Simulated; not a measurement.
# BaSi2: properties at the relaxed cell

The task here is to estimate one member of a computed series from the others.

Computed with an electronic-structure code (DFT PBE, scalar-relativistic, plane waves, PAW, unless a step's input says otherwise).

1 further run of the same task is left out (set aside as unsound or not needed).

### The starting structure

It takes space group P-3m1 (No. 164, trigonal). Conventional cell: a = 4.071 Å, b = 4.071 Å, c = 5.337 Å, α = 90.00°, β = 90.00°, γ = 120.00°. Ba (site symmetry -3m) is surrounded by 6 Si at 3.31 Å. Si (site symmetry 3m) has 3 Si at 2.45 Å and 3 Ba at 3.31 Å as nearest neighbours.

Coordinates:

```xyz
3
Lattice="4.0714 0.0000 0.0000 -2.0357 3.5259 0.0000 0.0000 0.0000 5.3373" Properties=species:S:1:pos:R:3 pbc="T T T"
Ba    0.0000    0.0000    0.0000
Si    2.0357    1.1753    3.0095
Si    0.0000    2.3506    2.3278
```

It goes back to an entry of the Materials Project, which need not be the stable form.

This cell was relaxed beforehand with the same method: volume 25.54 Å³/atom, gap on the mesh none (metal).

Set-up of the first run:

The input, input.yaml:

```yaml
crystal:
  lattice:
    - [4.0713672201, 0.0, 0.0]
    - [-2.0356836101, 3.5259074407, 0.0]
    - [0.0, 0.0, 5.3372837571]
  atoms:
    - { symbol: Ba, position: [0.0, 0.0, 0.0] }
    - { symbol: Si, position: [0.6666666667, 0.3333333333, 0.5638616166] }
    - { symbol: Si, position: [0.3333333333, 0.6666666667, 0.4361383834] }
basis:
  ecutwfc: 420
kpoints:
  mp_grid: { grid: [12, 12, 8] }
hamiltonian:
  xc: pbesol
scf:
  occupations: { method: gaussian, width: 0.1 }
output:
  forces: true
  stress: true
  eigenvalues: true
relax:
  adjacent_minimum: "off"
  f_tol: 0.005
  max_steps: 50
  cell: { stress_tol: 0.05 }
```

Launch:

```console
dft run input.yaml --threads 1 --pin off --max-ram 2560MiB --backend cpu --events-out ev --progress --plain --runs-dir out
```

Steps of the session up to this table: Relaxing with PBEsol; Relaxing with PBE+D3(BJ); Relaxing with LDA.

One table of the session follows, with a row left open; its other results are not shown here.

It belongs to the step «Relaxed cells side by side». 

| functional | a (Å) | b (Å) | c (Å) | volume (Å³/atom) |
| --- | --- | --- | --- | --- |
| PBE | 4.071 | 4.071 | 5.337 | 25.54 |
| PBEsol | 4.035 | 4.035 | 5.203 | 24.45 |
| PBE+D3(BJ) | 4.024 | 4.024 | 5.247 | 24.53 |
| LDA | ? | ? | ? | ? |

Q: Estimate the row for LDA from the others.

The run gave: a (Å): 4.005; b (Å): 4.005; c (Å): 5.157; volume (Å³/atom): 23.89. In the column «a (Å)» it is the lowest.

Wall time of the runs with 3 atoms in the input, where recorded: PBE cell relaxation, 37 s; PBE+D3(BJ) cell relaxation, 86 s; LDA cell relaxation, 93 s; PBEsol cell relaxation, 98 s. They ran on one thread of Intel Xeon Platinum 8488C (Sapphire Rapids) or Intel Xeon at 2.5 GHz (Skylake/Cascade Lake). Each time covers all that its run computed. The hosts were shared, so the times are rough. The program was a development build.
